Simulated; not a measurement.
Simulated. Plane-wave DFT: natural occupations of the f shells on orthogonalised atomic orbitals at the end of the run, rising, by spin; atoms or cell relaxed as the task says.

```
cell
1.0
     7.0190    0.0000    0.0000
     0.0000   -7.0190    0.0000
     0.0000    0.0000   -7.0190
Cd Ni Yb
4 16 4
Direct
  0.5000 0.0000 0.5000
  0.0000 0.5000 0.5000
  0.0000 0.0000 0.0000
  0.5000 0.5000 0.0000
  0.3744 0.1256 0.1256
  0.8744 0.6256 0.1256
  0.8744 0.1256 0.6256
  0.3744 0.6256 0.6256
  0.6256 0.8744 0.1256
  0.1256 0.3744 0.1256
  0.1256 0.8744 0.6256
  0.6256 0.3744 0.6256
  0.6256 0.1256 0.8744
  0.1256 0.6256 0.8744
  0.1256 0.1256 0.3744
  0.6256 0.6256 0.3744
  0.3744 0.8744 0.8744
  0.8744 0.3744 0.8744
  0.8744 0.8744 0.3744
  0.3744 0.3744 0.3744
  0.7500 0.7500 0.7500
  0.2500 0.2500 0.7500
  0.2500 0.7500 0.2500
  0.7500 0.2500 0.2500
```

Starting moments (μB): Yb number 1 0.17, Yb number 2 0.17, Yb number 3 0.17, Yb number 4 0.17; others 0.

- cell charge: 0 e
- spin: collinear
- scf start: atoms
- lower state search: off
- functional: PBE
- wave cutoff: 420 eV
- k mesh: 3, 3, 3
- k shift: 0, 0, 0 mesh steps
- gaussian smearing: 0.05 eV
- task: single point

Problem. How are the f shells occupied at the end?

Solution. 

```json
{"shell atom": "21", "shell element": "Yb", "shell spin": "up", "shell occupation 1 (e)": "0.97", "shell occupation 2 (e)": "0.97", "shell occupation 3 (e)": "0.97", "shell occupation 4 (e)": "0.98", "shell occupation 5 (e)": "0.98", "shell occupation 6 (e)": "0.98", "shell occupation 7 (e)": "0.98"}
{"shell atom": "21", "shell element": "Yb", "shell spin": "down", "shell occupation 1 (e)": "0.97", "shell occupation 2 (e)": "0.97", "shell occupation 3 (e)": "0.97", "shell occupation 4 (e)": "0.98", "shell occupation 5 (e)": "0.98", "shell occupation 6 (e)": "0.98", "shell occupation 7 (e)": "0.98"}
{"shell atom": "22", "shell element": "Yb", "shell spin": "up", "shell occupation 1 (e)": "0.97", "shell occupation 2 (e)": "0.97", "shell occupation 3 (e)": "0.97", "shell occupation 4 (e)": "0.98", "shell occupation 5 (e)": "0.98", "shell occupation 6 (e)": "0.98", "shell occupation 7 (e)": "0.98"}
{"shell atom": "22", "shell element": "Yb", "shell spin": "down", "shell occupation 1 (e)": "0.97", "shell occupation 2 (e)": "0.97", "shell occupation 3 (e)": "0.97", "shell occupation 4 (e)": "0.98", "shell occupation 5 (e)": "0.98", "shell occupation 6 (e)": "0.98", "shell occupation 7 (e)": "0.98"}
{"shell atom": "23", "shell element": "Yb", "shell spin": "up", "shell occupation 1 (e)": "0.97", "shell occupation 2 (e)": "0.97", "shell occupation 3 (e)": "0.97", "shell occupation 4 (e)": "0.98", "shell occupation 5 (e)": "0.98", "shell occupation 6 (e)": "0.98", "shell occupation 7 (e)": "0.98"}
{"shell atom": "23", "shell element": "Yb", "shell spin": "down", "shell occupation 1 (e)": "0.97", "shell occupation 2 (e)": "0.97", "shell occupation 3 (e)": "0.97", "shell occupation 4 (e)": "0.98", "shell occupation 5 (e)": "0.98", "shell occupation 6 (e)": "0.98", "shell occupation 7 (e)": "0.98"}
{"shell atom": "24", "shell element": "Yb", "shell spin": "up", "shell occupation 1 (e)": "0.97", "shell occupation 2 (e)": "0.97", "shell occupation 3 (e)": "0.97", "shell occupation 4 (e)": "0.98", "shell occupation 5 (e)": "0.98", "shell occupation 6 (e)": "0.98", "shell occupation 7 (e)": "0.98"}
{"shell atom": "24", "shell element": "Yb", "shell spin": "down", "shell occupation 1 (e)": "0.97", "shell occupation 2 (e)": "0.97", "shell occupation 3 (e)": "0.97", "shell occupation 4 (e)": "0.98", "shell occupation 5 (e)": "0.98", "shell occupation 6 (e)": "0.98", "shell occupation 7 (e)": "0.98"}
```

Caveats: 4f shell without a U, which puts 4f levels too near the Fermi level; a moment set at the start was lost; occupations loosely converged; open f or d shells may hold a state above the lowest; state may not be the lowest.

Wall-clock times: PBE cell relaxation (6 atoms), 25 s; PBE single point (24 atoms), 33 s. They ran on 8 threads of Intel Xeon 6975P-C (Granite Rapids). Launch command: `dft run input.yaml --threads 8 --pin off --max-ram 14336MiB --backend cpu --events-out ev --progress --plain --runs-dir out`. This isn't a like-for-like benchmark. The hosts were shared, so the times are rough. The program was a development build.
